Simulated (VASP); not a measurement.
# Si2N2O (Sinoite) (Cmc2_1) in VASP: further runs

One crystal, Si2N2O (Sinoite), is run at these levels: PBEsol; tasks: single point.

Program: VASP 6.6.1. These are calculated values, not measurements. Logs are shortened: lines on timing, memory, paths and dates and some standing lists are left out, and cuts for length are marked.

### Step 1. The crystal as given

The structure is orthorhombic, space group Cmc2_1 (No. 36). Conventional cell: a = 8.869 Å, b = 5.493 Å, c = 4.849 Å, α = 90.00°, β = 90.00°, γ = 90.00°. Around Si (site symmetry 1) lie 1 O at 1.65 Å and 3 N at 1.67 to 1.76 Å. O (site symmetry m) has 2 Si at 1.65 Å as nearest neighbours. Around N (site symmetry 1) lie 3 Si at 1.67 to 1.76 Å.

### Step 2. Single point, PBEsol

INCAR reads:

```
SYSTEM = Si2N2O
PREC = Accurate
ENCUT = 900
EDIFF = 1E-7
ISMEAR = 0
SIGMA = 0.05
LREAL = .False.
LASPH = .True.
NELM = 100
ALGO = Normal
ISIF = 2
LWAVE = .False.
LCHARG = .False.
GGA = PS
NBANDS = 35
ADDGRID = .False.
```

KPOINTS reads:

```
regular mesh
0
Gamma
  3 3 3
  0 0 0
```

POSCAR reads:

```
Si2N2O
1.0
    4.4345000000     -2.7465000000      0.0000000000
    4.4345000000      2.7465000000      0.0000000000
    0.0000000000      0.0000000000      4.8490000000
Si O N
4 2 4
Direct
    0.0278000000      0.3338000000      0.2310000000
    0.9722000000      0.6662000000      0.7310000000
    0.6662000000      0.9722000000      0.2310000000
    0.3338000000      0.0278000000      0.7310000000
    0.7875000000      0.2125000000      0.2700000000
    0.2125000000      0.7875000000      0.7700000000
    0.0913000000      0.3441000000      0.8760000000
    0.9087000000      0.6559000000      0.3760000000
    0.6559000000      0.9087000000      0.8760000000
    0.3441000000      0.0913000000      0.3760000000
```

Potentials or basis: VASP PAW PBE potentials, release 64 (Si, O, N).

Started as:

```console
cat potpaw_PBE.64/Si/POTCAR potpaw_PBE.64/O/POTCAR potpaw_PBE.64/N/POTCAR > POTCAR
mpirun -np 1 vasp_std > vasp.out
```

OUTCAR:

```text
SYSTEM = Si2N2O
   PREC = Accurate
   ENCUT = 900
   EDIFF = 1E-7
   ISMEAR = 0
   LREAL = .False.
   LASPH = .True.
   NELM = 100
   ISIF = 2
   GGA = PS

 Found      8 irreducible k-points:

 Following reciprocal coordinates:
            Coordinates               Weight
  0.000000  0.000000  0.000000      1.000000
  0.333333 -0.000000  0.000000      4.000000
  0.333333  0.333333  0.000000      2.000000
 -0.333333  0.333333  0.000000      2.000000
  0.000000  0.000000  0.333333      2.000000
  0.333333 -0.000000  0.333333      8.000000
   k-points           NKPTS =      8   k-points in BZ     NKDIM =      8   number of bands    NBANDS=     35
   number of dos      NEDOS =    301   number of ions     NIONS =     10
   total plane-waves  NPLWV = 139968
   dimension x,y,z NGX =    54 NGY =   54 NGZ =   48
   dimension x,y,z NGXF=   108 NGYF=  108 NGZF=   96
   ions per type =               4   2   4
   NGX,Y,Z   is equivalent  to a cutoff of  17.21, 17.21, 16.46 a.u.
   NGXF,Y,Z  is equivalent  to a cutoff of  34.42, 34.42, 32.91 a.u.
 SYSTEM =  Si2N2O
   PREC   = accura    normal or accurate (medium, high low for compatibility)
   ISTART =      0    job   : 0-new  1-cont  2-samecut
   ICHARG =      2    charge: 1-file 2-atom 10-const
   ISPIN  =      1    spin polarized calculation?
   LNONCOLLINEAR =      F non collinear calculations
   LSORBIT =      F    spin-orbit coupling
   LASPH  =      T    aspherical Exc in radial PAW
   ENCUT  =  900.0 eV  66.15 Ry    8.13 a.u.  12.76 12.76 11.86*2*pi/ulx,y,z
   NELM   =    100;   NELMIN=  2; NELMDL= -5     # of ELM steps
   EDIFF  = 0.1E-06   stopping-criterion for ELM
   LREAL  =      F    real-space projection
   EDIFFG = 0.1E-05   stopping-criterion for IOM
   NSW    =      0    number of steps for IOM
   IBRION =     -1    ionic relax: 0-MD 1-quasi-New 2-CG
   NFREE  =      0    steps in history (QN), initial steepest desc. (CG)
   ISIF   =      2    stress and relaxation
   ISYM   =      2    0-nonsym 1-usesym 2-fastsym
   POTIM  = 0.5000    time-step for ionic-motion
   TEBEG  =    0.0;   TEEND  =   0.0 temperature during run
   PSTRESS=    0.0 pullay stress
   NELECT =      48.0000    total number of electrons
   NUPDOWN=      -1.0000    fix difference up-down
   EMIN   =  10.00;   EMAX   =-10.00  energy-range for DOS
   EFERMI =   0.00;   METHOD = LEGACY
   ISMEAR =     0;   SIGMA  =   0.05  broadening in eV -4-tet -1-fermi 0-gaus
   EFERMI_NEDOS =   21; number of points for ismear=-14 and -15
   IALGO  =     38    algorithm
   IMIX   =      4    mixing-type and parameters
     AMIX     =   0.40;   BMIX     =  1.00
     AMIX_MAG =   1.60;   BMIX_MAG =  1.00
  volume/ion in A,a.u.               =      11.81        79.71
  Fermi-wavevector in a.u.,A,eV,Ry     =   1.212606  2.291493 20.006192  1.470414
  Thomas-Fermi vector in A             =   2.348085
   LORBIT       =      0    0 simple, 1 ext, 2 COOP (PROOUT), +10 PAW based schemes
   GGA     = PS    functional components
   LHFCALC =     F    Hartree Fock is set to
   AEXX    =    0.0000 exact exchange contribution
   IVDW    =     0    specifies the selected vdW correction
   LEPSILON=     F    determine dielectric tensor
   LRPA    =     F    only Hartree local field effects (RPA)
 non-spin polarized calculation
 Gauss-broadening in eV      SIGMA  =   0.05
  energy-cutoff  :      900.00
  volume of cell :      118.12
 maximum number of plane-waves:      7256
 NGX is ok and might be reduce to    54
   NGX = 25   NGY = 25   NGZ = 23

 number of electron      48.0000001 magnetization

 Free energy of the ion-electron system (eV)
  ---------------------------------------------------
  ext. energy  EPLUGINS =         0.00000000
  ---------------------------------------------------
  free energy    TOTEN  =       -84.84681720 eV

  energy without entropy =      -84.84681720  energy(sigma->0) =      -84.84681720

 E-fermi :   4.2638     XC(G=0): -10.0099

 val. band max:        3.9631644921   @ k =   0.0000   0.0000   0.0000
 cond. band min:       9.0650361896   @ k =   0.0000   0.0000   0.0000
 fundamental gap:      5.1018716975
 Fermi energy:         4.2638409695

 k-point     1 :       0.0000    0.0000    0.0000
  band No.  band energies     occupation
      1     -15.0660      2.00000
      2     -14.4497      2.00000
      3     -12.2881      2.00000
      4     -10.5650      2.00000
      5     -10.5298      2.00000
      6     -10.4075      2.00000
[... 27 lines left out ...]
     34      13.3731      0.00000
     35      14.0134      0.00000

 k-point     2 :       0.3333   -0.0000    0.0000
  band No.  band energies     occupation
      1     -14.8913      2.00000
      2     -14.4786      2.00000
      3     -12.2655      2.00000
      4     -11.6489      2.00000
      5     -10.2625      2.00000
      6     -10.0200      2.00000
[... 27 lines left out ...]
     34      13.5402      0.00000
     35      13.9560      0.00000

 k-point     3 :       0.3333    0.3333    0.0000
  band No.  band energies     occupation
      1     -14.7868      2.00000
      2     -14.4628      2.00000
      3     -12.8958      2.00000
      4     -10.5299      2.00000
      5     -10.5221      2.00000
      6     -10.3762      2.00000
[... 27 lines left out ...]
     34      13.7192      0.00000
     35      13.8358      0.00000

 k-point     4 :      -0.3333    0.3333    0.0000
  band No.  band energies     occupation
      1     -14.7353      2.00000
      2     -14.4752      2.00000
      3     -12.7601      2.00000
      4     -11.3891      2.00000
      5     -10.2833      2.00000
      6     -10.0595      2.00000
[... 27 lines left out ...]
     34      13.7595      0.00000
     35      13.8625      0.00000

 k-point     5 :       0.0000    0.0000    0.3333
  band No.  band energies     occupation
      1     -14.8871      2.00000
      2     -14.5770      2.00000
      3     -12.0018      2.00000
      4     -11.1307      2.00000
      5     -10.4685      2.00000
      6     -10.4502      2.00000
[... 27 lines left out ...]
     34      13.9153      0.00000
     35      14.1146      0.00000

 k-point     6 :       0.3333   -0.0000    0.3333
  band No.  band energies     occupation
      1     -14.7630      2.00000
      2     -14.5558      2.00000
      3     -11.9298      2.00000
      4     -11.3415      2.00000
      5     -10.9493      2.00000
      6     -10.4986      2.00000
[... 27 lines left out ...]
     34      13.7266      0.00000
     35      14.2814      0.00000

 [... further k-points ...]

------------------------ aborting loop because EDIFF is reached ----------------------------------------

  FORCE on cell =-STRESS in cart. coord.  units (eV):
  Direction    XX          YY          ZZ          XY          YZ          ZX
  --------------------------------------------------------------------------------------
  -------------------------------------------------------------------------------------
  Total        0.6690032      6.4798269      0.9547507      0.0000000      0.0000000      0.0000000
  in kB        9.0747015     87.8956830     12.9507263      0.0000000      0.0000000      0.0000000
  external PRESSURE =      36.6403703 kB  Pullay stress =       0.0000000 kB

 VOLUME and BASIS-vectors are now :
 -----------------------------------------------------------------------------
  energy-cutoff  :      900.00
  volume of cell :      118.12
      direct lattice vectors                 reciprocal lattice vectors
     4.434500000 -2.746500000  0.000000000     0.112752283 -0.182049882  0.000000000
     4.434500000  2.746500000  0.000000000     0.112752283  0.182049882  0.000000000
     0.000000000  0.000000000  4.849000000     0.000000000  0.000000000  0.206228088

 POSITION                                       TOTAL-FORCE (eV/Angst)
 -----------------------------------------------------------------------------------
      1.60352      0.84043      1.12012        -1.699657     -0.755997     -1.256603
      7.26548     -0.84043      3.54462         1.699657      0.755997     -1.256603
      7.26548      0.84043      1.12012         1.699657     -0.755997     -1.256603
      1.60352     -0.84043      3.54462        -1.699657      0.755997     -1.256603
      4.43450     -1.57924      1.30923        -0.000000     -0.110398      0.134780
      4.43450      1.57924      3.73373        -0.000000      0.110398      0.134780
      1.93078      0.69432      4.24772        -0.541138     -0.748483      1.189212
      6.93822     -0.69432      1.82322         0.541138      0.748483      1.189212
      6.93822      0.69432      4.24772         0.541138     -0.748483      1.189212
      1.93078     -0.69432      1.82322        -0.541138      0.748483      1.189212
 -----------------------------------------------------------------------------------
    total drift:                                0.000000      0.000000     -0.000324

  FREE ENERGIE OF THE ION-ELECTRON SYSTEM (eV)
  ---------------------------------------------------
  free  energy   TOTEN  =       -84.8468171967 eV

  energy  without entropy=      -84.8468171967  energy(sigma->0) =      -84.84681720
```

It took 70 s on 1 thread of Intel Xeon Platinum 8488C (Sapphire Rapids), shared host; peak memory 0.36 GiB.

These settings aren't checked as converged: the numbers below hold their error.

Results:

```
Free energy            : -84.8468 eV
Pressure               : 3.7 GPa
Largest force          : 2.245 eV/Å
Band gap on the k mesh : 5.10 eV, direct
```

Caveat: the k mesh is coarse (spacing up to 0.45 Å⁻¹), so the values aren't converged; the PAW data sets were made with another functional, which shifts forces and pressure a little.

### Step 3. Single point, PBEsol

Edit INCAR of step 2 so:

```diff
@@ -2,3 +2,3 @@
 PREC = Accurate
-ENCUT = 900
+ENCUT = 400
 EDIFF = 1E-7
```

KPOINTS reads:

```
regular mesh
0
Gamma
  5 5 5
  0 0 0
```

POSCAR is that of step 2.

Potentials or basis: VASP PAW PBE potentials, release 64 (Si, O, N).

Started as:

```console
cat potpaw_PBE.64/Si/POTCAR potpaw_PBE.64/O/POTCAR potpaw_PBE.64/N/POTCAR > POTCAR
mpirun -np 1 vasp_std > vasp.out
```

Run time: 50 s. Hardware: 1 thread of Intel Xeon Platinum 8488C (Sapphire Rapids), shared host; peak memory 0.21 GiB.

The run converged, but some of its settings lie outside the range that counts as converged, so its numbers aren't taken as properties of the crystal.

What came out:

```
Free energy            : -84.8459 eV
Largest force          : 2.248 eV/Å
Band gap on the k mesh : 5.10 eV, direct
```

Caveat: the cutoff is under 1.25 times the usual one of these potentials, so pressure, stress and relaxed cells hold a basis-set (Pulay) error; the PAW data sets were made with another functional, which shifts forces and pressure a little.

### Step 4. The reference run

An earlier run on the cell as given: functional PBE; potentials or basis VASP PAW PBE potentials, release 64 (Si, O, N); cutoff 520 eV; k mesh 6 × 6 × 6; occupations fermi-dirac, width 0.05 eV; no spin polarisation.

* Pressure: 6.2 GPa
* Largest force: 2.204 eV/Å
* Band gap on the k mesh: 5.21 eV, direct
